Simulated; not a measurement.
# SiS₂: how the free axis answers a strain

SiS₂, I-42d, a = 5.500 Å, c = 8.608 Å. The structure is a COD entry; whether it is the stable form wasn't checked. The program: PBEsol, PAW, 420 eV, Γ-centred 4×4×4 mesh on 12 atoms, Gaussian smearing 0.02 eV; no spin polarisation. Series: biaxial strain in the a-b plane, c and atoms relaxed; x is the strain in per cent. y is the change of c in per cent of 8.608 Å.

```tsv
x (%)	y (%)
-4.5	5.15
-3.0	3.41
-1.5	1.68
0.0	0.00
1.5	-1.58
3.0	?
4.5	-4.54
```

Question: Fit y = c1 x + c2 x² to the other rows, say what c1 measures, and predict the missing y.

Answer: Least squares on the rows shown. y = −1.080 x + 0.01549 x². With no stress along c, c1 = −2C13/C33 = -1.080. At x = 3.0 the fit asked for gives -3.10 %. The run gave -3.13 %, so the fit is 0.03 % too high, within twice the rms miss on the fitted rows (0.02 %).

Time and hardware: 14 of the runs behind this (inputs of 12 atoms) took 9 s to 1.9 min of wall time each (median 72 s), on one thread of Arm Neoverse V2 or Intel Xeon Platinum 8488C (Sapphire Rapids). The hosts were shared with other jobs. The program was a development build.
